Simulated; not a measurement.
Set up this calculation, as the native input.

- Task: single point
- Functional: PBE
- Potentials or basis: built-in PAW
- Cutoff: 420 eV (not typed: the program's choice for these potentials)
- k mesh: 8 × 8 × 8
- Occupations: fermi-dirac, width 0.05 eV
- Spin: no spin polarisation

HgSe:

```
Hg Se
1.0
     0.00000    2.90461    2.87557
     2.90461    0.00000    2.87557
     2.90461    2.90461    0.00000
Hg Se
1 1
Direct
  0.00000 0.00000 0.00000
  0.50000 0.50000 0.50000
```

Measurements of this composition are mostly on another form, of space group No. 216.

The cell isn't the ideal one: strained by -1 %.

These files were run (other wordings do the same):

input.yaml

```yaml
crystal:
  lattice:
    - [0.0, 2.904612, 2.87556588]
    - [2.904612, 0.0, 2.87556588]
    - [2.904612, 2.904612, 0.0]
  atoms:
    - { symbol: Hg, position: [0.0, 0.0, 0.0] }
    - { symbol: Se, position: [0.5, 0.5, 0.5] }
hamiltonian:
  xc: pbe
  pseudopotentials: { kind: paw }
kpoints:
  mp_grid: { grid: [8, 8, 8] }
scf:
  occupations: { method: fermi_dirac, width: 0.05 }
output:
  forces: true
  stress: true
  eigenvalues: true
```

Potentials or basis: built-in PAW.

The run is started by

```bash
$ dft run input.yaml --threads 2 --pin off --max-ram 5632MiB --backend cpu --events-out ev --progress --plain --runs-dir out
```

It gave:

```yaml
Pressure: 0.2 GPa
Band_gap_on_the_k_mesh: none (metal or under the smearing width)
```

Wall time 2.5 s on 2 threads of Arm Neoverse N1, on a shared host, peak memory 0.36 GiB.
